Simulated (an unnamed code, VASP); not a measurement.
# TiSi in VASP and in the unnamed code

Contents of POSCAR:

```
TiSi
1.0
    3.7989490000      0.0000000000      0.0000000000
    0.0000000000      1.8066970000      2.1394810000
    0.0000000000     -1.8066970000      2.1394810000
Ti Si
1 1
Direct
    0.0000000000      0.0448360000      0.0448360000
    0.5000000000      0.5566640000      0.5566640000
```

The input INCAR.step1:

```
PREC = Accurate ; ENCUT = 520
EDIFF = 1E-5 ; ISMEAR = -1
SIGMA = 0.05 ; LREAL = F
LASPH = T ; NELM = 100
ALGO = Normal ; ISIF = 2
LWAVE = T ; GGA = PE
```

File INCAR.step2:

```
PREC = Accurate ; ENCUT = 520
EDIFF = 1E-6 ; ISMEAR = -1
SIGMA = 0.05 ; LREAL = F
LASPH = T ; NELM = 100
ALGO = Normal ; ISIF = 2
LWAVE = F ; LCHARG = F
GGA = PE ; LHFCALC = T
HFSCREEN = 0.15 ; AEXX = 0.25
PRECFOCK = Fast ; ISTART = 1
```

The input KPOINTS:

```
regular mesh
0
Gamma
  4 5 5
```

The input input.yaml:

```yaml
crystal:
  lattice:
    - [3.798949, 0.0, 0.0]
    - [0.0, 1.806697, 2.139481]
    - [0.0, -1.806697, 2.139481]
  atoms:
    - { symbol: Ti, position: [0.0, 0.044836, 0.044836] }
    - { symbol: Si, position: [0.5, 0.556664, 0.556664] }
hamiltonian:
  xc:
    exchange: pbe
    correlation: pbe
    exx: { coeff: 0.25, omega: 0.15 }
  pseudopotentials: { kind: paw }
kpoints:
  mp_grid: { grid: [4, 5, 5] }
scf:
  occupations: { method: fermi_dirac, width: 0.05 }
output:
  forces: true
  stress: true
  eigenvalues: true
  write_density: true
  write_potential: true
  elf: true
  volumetric_format: npy
```

The cell comes from a database or a generator and needn't be the stable form of this composition.

Alike in both runs: task single point; functional HSE(alpha, omega); k mesh 4 × 5 × 5; occupations fermi-dirac, width 0.05 eV; no spin polarisation.

|  | VASP | unnamed code |
| --- | --- | --- |
| version | VASP 6.6.1 | unnamed code |
| potentials or method | VASP PAW PBE potentials, release 64 (Ti_sv, Si) | unnamed-code PAW |
| plane-wave cutoff (eV) | 520 | 420 |
| valence electrons in the cell | 16 | 16 |

The unnamed code gave:

- gap on the k mesh at the Fermi level (eV): none
- pressure (GPa): -1.8
- largest component of the traceless stress (GPa): 5.97
- rms of the force components (eV/Å): 0.017

Q: Estimate VASP's values.

A: gap on the k mesh at the Fermi level (eV): none; pressure (GPa): -2.3; largest component of the traceless stress (GPa): 6.00; rms of the force components (eV/Å): 0.019.

Atom by atom the forces differ by 0.002 eV/Å (rms over components). A gap of «none» marks a metal or a gap that the smearing closes.

Caveats: the k mesh is coarse (spacing up to 0.46 Å⁻¹), so the values aren't converged, least of all with exact exchange; the PAW data sets were made with another functional, which shifts forces and pressure a little (VASP); the PAW data sets come from PBE, with cores solved anew for the run's functional, which leaves a small shift of forces and pressure (unnamed code); the thresholds are loose for stress (unnamed code).

How long it took:

- unnamed code: 9.6 s of wall time on 1 NVIDIA H100 GPU, with 2 threads of an AMD EPYC 7R13 (Zen 3).

Each time is that of a single run on a shared host, so it is rough. A time includes anything else that the run computed. The unnamed code was a development build.
